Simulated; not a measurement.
## ZrSeS: the effect of functional

The system is ZrSeS.

```xyz
3
Lattice="3.7500 0.0000 0.0000 -1.8750 3.2476 0.0000 0.0000 0.0000 6.2348" Properties=species:S:1:pos:R:3 pbc="T T T"
Zr    0.0000    0.0000    0.0780
Se    1.8750    1.0825    4.6972
S     0.0000    2.1651    1.4596
```

The cell comes from a database or a generator and needn't be the stable form of this composition.

Alike in all runs:

| Property | Result |
| --- | --- |
| Program | unnamed code |
| Task | band structure |
| Potentials or basis | all-electron LAPW, scalar-relativistic |
| Basis error allowed | 0.002 eV/atom |
| k mesh | 8 × 8 × 5 |
| Occupations | fermi-dirac, width 0.05 eV |
| Spin | no spin polarisation |

| functional | cutoff | gap on the mesh (eV) | pressure (GPa) | largest force (eV/Å) |
| --- | --- | --- | --- | --- |
| LDA | 212 eV (chosen from the basis error) | 0.61 | -4.4 | 0.33 |
| PBEsol | 213 eV (chosen from the basis error) | 0.65 | -2.4 | 0.18 |
| r2SCAN | 213 eV (chosen from the basis error) | ? | ? | ? |

Problem. What does the run with functional r2SCAN give?

Solution. gap on the mesh 1.02 eV; pressure 0.0 GPa; largest force 0.02 eV/Å.

Caveats: this functional lacks dispersion, which binds the layers, so the pressure and a relaxed spacing across them are unreliable (some runs).

Wall time of the runs with 3 atoms in the input: LDA band structure, 15 s; PBEsol band structure, 16 s; r2SCAN band structure, 23 s. They ran on 2 threads of Intel Xeon Platinum 8488C (Sapphire Rapids). This isn't a like-for-like benchmark. The hosts were shared with other jobs. The program was a development build.
